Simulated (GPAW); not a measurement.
The system is SiNi3.

```
CELL_PARAMETERS angstrom
3.54200 0.00000 0.00000
0.00000 3.54200 0.00000
0.00000 0.00000 3.54200
ATOMIC_POSITIONS crystal
Ni 0.50000 0.50000 0.00000
Ni 0.50000 0.00000 0.50000
Ni 0.00000 0.50000 0.50000
Si 0.00000 0.00000 0.00000
```

* Program: GPAW 26.7.0
* Task: relaxation of cell and atoms
* Functional: PBEsol
* Potentials or basis: PAW data sets generated in the run's folder for this functional
* Cutoff: 600 eV
* Basis: pw
* k mesh: 6 × 6 × 6
* Occupations: fermi-dirac, width 0.05 eV
* Spin: collinear spin, ferromagnetic start
* Starting moments: [1.0, 1.0, 1.0, 0.0] μB

At the start: pressure -12.0 GPa; volume 11.11 Å³/atom.

Task: Where does the relaxation end?

Result: Over 4 steps the energy falls by 24.1 meV/atom and the volume is 10.50 Å³/atom (-5.5 %); space group Pm-3m (No. 221, to 0.05 Å); moment 0.00 μB per cell.

Step by step:
| step | energy change (eV) | largest force (eV/Å) | pressure (GPa) | volume (Å³) |
| --- | --- | --- | --- | --- |
| 1 | 0.0000 | 0.0000 | -11.96 | 44.44 |
| 2 | -0.0274 | 0.0000 | -10.30 | 44.04 |
| 3 | -0.0957 | 0.0000 | 0.98 | 41.82 |
| 4 | -0.0963 | 0.0000 | -0.06 | 42.00 |

Final structure:
```xyz
4
Lattice="3.4761 0.0000 0.0000 0.0000 3.4761 0.0000 0.0000 0.0000 3.4761" Properties=species:S:1:pos:R:3 pbc="T T T"
Ni    1.7381    1.7381    0.0000
Ni    1.7381    0.0000    1.7381
Ni    0.0000    1.7381    1.7381
Si    0.0000    0.0000    0.0000
```

Caveat: each step starts from the last one's moments, so a moment once lost doesn't come back; the stock nickel data set gives pressures a few GPa off other programs; the real-space grid changes only in steps as the cell moves.

The PBEsol cell relaxation behind this (4 atoms in its input) took 3.2 min (wall time) on one thread of Arm Neoverse V1. The host was shared, so the time is rough.
